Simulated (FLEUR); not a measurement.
## InAs: band structure with PBE

Crystal: InAs.

```
In As
1.0
     4.31140    0.00000    0.00000
    -2.15570    3.73378    0.00000
     0.00000    0.00000    7.08879
In As
2 2
Cartesian
  0.0000 2.4892 0.0042
  2.1557 1.2446 3.5486
  0.0000 2.4892 2.6577
  2.1557 1.2446 6.2021
```

Measurements of this composition are mostly on another form, of space group No. 216.

```yaml
Program: FLEUR MaX-R8.1 (later development tree)
Task: band structure
Functional: PBE
Potentials_or_basis: all-electron
Basis: FLAPW
Kmax: 4.36 1/bohr
k_mesh: 5 × 5 × 3
Occupations: fermi-dirac, width 0.05 eV
Spin: spin-orbit coupling, no magnetisation
Gmax: 13.5 1/bohr
Muffin-tin_radii: In 2.38, As 2.25 bohr
lmax: In 10, As 9
Local_orbitals_a_species: In 5, As 6
Max_iterations: 60
Mixing_factor: 0.05
Mixer: Anderson
Mixer_history: 15
Density_convergence: 1e-05 me/bohr^3
```

The band gap on the k mesh is 0.06 eV, direct. The band gap along the path is 0.05 eV, indirect (least direct gap 0.06 eV) and the valence electrons inside the program's atomic spheres are In 18.88; As 19.11 (radii In 2.38, As 2.25 bohr).

Levels at the corners of the path, in eV from the valence-band top:
```csv
point,band 81,band 82,band 83,band 84,band 85,band 86,band 87,band 88
Γ,-0.31,-0.31,-0.01,-0.01,0.05,0.05,0.60,0.60
M,-1.96,-1.96,-1.04,-1.04,1.55,1.55,1.97,1.97
K,-2.54,-2.54,-2.27,-2.27,2.49,2.49,3.79,3.98
Γ,-0.31,-0.31,-0.01,-0.01,0.05,0.05,0.60,0.60
A,-0.50,-0.50,-0.50,-0.50,1.14,1.14,1.14,1.14
L,-1.75,-1.75,-1.75,-1.75,1.32,1.32,1.32,1.32
H,-1.52,-1.52,-1.47,-1.47,1.99,1.99,2.06,2.06
A,-0.50,-0.50,-0.50,-0.50,1.14,1.14,1.14,1.14
L,-1.75,-1.75,-1.75,-1.75,1.32,1.32,1.32,1.32
M,-1.96,-1.96,-1.04,-1.04,1.55,1.55,1.97,1.97
K,-2.54,-2.54,-2.27,-2.27,2.49,2.49,3.79,3.98
H,-1.52,-1.52,-1.47,-1.47,1.99,1.99,2.06,2.06
```

Core levels (eV from the Fermi level):
| atom | levels |
| --- | --- |
| 1 In | 1s1/2 -27732.9, 2s1/2 -4147.7, 2p1/2 -3867.6, 2p3/2 -3656.7, 3s1/2 -783.7, 3p1/2 -670.6, 3p3/2 -632.5, 3d3/2 -432.7, 3d5/2 -424.9 |
| 2 In | 1s1/2 -27732.9, 2s1/2 -4147.7, 2p1/2 -3867.6, 2p3/2 -3656.7, 3s1/2 -783.7, 3p1/2 -670.6, 3p3/2 -632.5, 3d3/2 -432.7, 3d5/2 -424.9 |
| 3 As | 1s1/2 -11710.6, 2s1/2 -1480.7, 2p1/2 -1322.3, 2p3/2 -1285.7, 3s1/2 -184.7 |
| 4 As | 1s1/2 -11710.6, 2s1/2 -1480.7, 2p1/2 -1322.3, 2p3/2 -1285.7, 3s1/2 -184.7 |

Run time: 18 min on 1 thread of Arm Neoverse V1, on a shared host, peak memory 0.26 GiB.

Caveat: spin-orbit coupling is added in second variation on a limited number of bands. PBE gaps usually lie below the measured ones, often by a third to a half.
